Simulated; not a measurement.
## FePt, before and after

A trial structure of FePt was built thus: species swapped into a database cell of WC (P-6m2, No. 187), with Pt on the W sites and Fe on the C sites. Its size is a rough estimate.

start.xyz

```xyz
2
Lattice="2.9753 0.0000 0.0000 -1.4876 2.5767 0.0000 0.0000 0.0000 2.8966" Properties=species:S:1:pos:R:3 pbc="T T T"
Fe    1.4876    0.8589    1.4483
Pt    0.0000    0.0000    0.0000
```

These are results of DFT PBE, scalar-relativistic, plane waves, PAW, not measurements. Cutoff 420 eV, Gaussian smearing, Γ-centred meshes. Cell and atoms relax first on a coarse mesh and then on a finer one. In between, the cell is made exact in the group found at 0.06 Å. In metals the finer mesh still leaves noise of several meV/atom or more. The steps can't lower the symmetry of their start. Collinear spin, starting moments Fe 4.0 μB.

end.xyz

```xyz
2
Lattice="2.7292 0.0000 0.0000 -1.3646 2.3635 0.0000 0.0000 0.0000 4.3708" Properties=species:S:1:pos:R:3 pbc="T T T"
Fe    1.3646    0.7878    2.1854
Pt    0.0000    0.0000    0.0000
```

The symmetry stays P-6m2 (No. 187). The volume per atom grows by 27.0 %, from 11.1 to 14.1 Å³. The shortest distance goes from 2.25 Å (Fe–Pt) to 2.69 Å (Fe–Pt). The ratio c/a of the conventional cell changes by a factor of 1.65. The energy falls by about 1.7 eV/atom (the start's value is from the coarse mesh).

```json
{
  "Volume per atom": "14.10 Å³",
  "Density": "14.78 g/cm³",
  "Energy over the elements": "−0.11 eV/atom",
  "Gap on the 24×24×12 mesh of the 2-atom cell": "0 eV (a metal)",
  "Net moment per atom": "1.58 μB",
  "Moment by site": "Fe 2.9; Pt 0.3 μB"
}
```

The zero of energy is the elements' standard structures at the same level; no fitted shifts are applied.

The last run used collinear spin and Gaussian smearing of 0.10 eV. Spin–orbit coupling, which can matter for Pt, is left out. The magnetic state reached may not be the lowest. Symmetry constrained the relaxation, so the result can be a saddle point. In all, the 3 runs took 5.9 min on 1 thread of Arm Neoverse V2, on a shared host. Another cell of FePt relaxed alike, in P4/mmm (a cell as deposited in COD), lies 121 meV/atom lower, so this cell isn't the stable form at this level. Site moments count only spheres around the atoms; the net moment includes the space between them.
